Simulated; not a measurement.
Input and command of a calculation (plane waves; scalar-relativistic PAW potentials unless the input names others):

```yaml
crystal:
  lattice:
    - [3.1057706331, 0.0, 0.0]
    - [-1.5528853165, 2.6896762666, 0.0]
    - [0.0, 0.0, 4.9396250367]
  atoms:
    - { symbol: Nb, position: [0.6666666667, 0.3333333333, 0.7496733554] }
    - { symbol: Nb, position: [0.3333333333, 0.6666666667, 0.2503266446] }
    - { symbol: C, position: [0.0, 0.0, 0.0] }
basis:
  ecutwfc: 420
kpoints:
  mp_grid: { grid: [15, 15, 8] }
hamiltonian:
  xc: pbesol
scf:
  occupations: { method: gaussian, width: 0.1 }
  mixing: { algorithm: broyden, beta: 1.5, ndim: 1, preconditioner: none }
  max_iter: 75
output:
  forces: true
  eigenvalues: true
  stress: true
```

```bash
dft run input.yaml --threads 1 --pin off --max-ram 1331MiB --backend cpu --events-out ev --progress --plain --runs-dir out
```

Q: What is wrong with this input?

A: The program refuses it, because of mixing far too strong (scf.mixing: not typed → {"algorithm": "broyden", "beta": 1.5, "ndim": 1, "preconditioner": "none"}). Without that key it is accepted.

Abridged log:
```
Error: invalid value for `scf.mixing.beta`: must be finite and in (0, 1]; got 1.5
```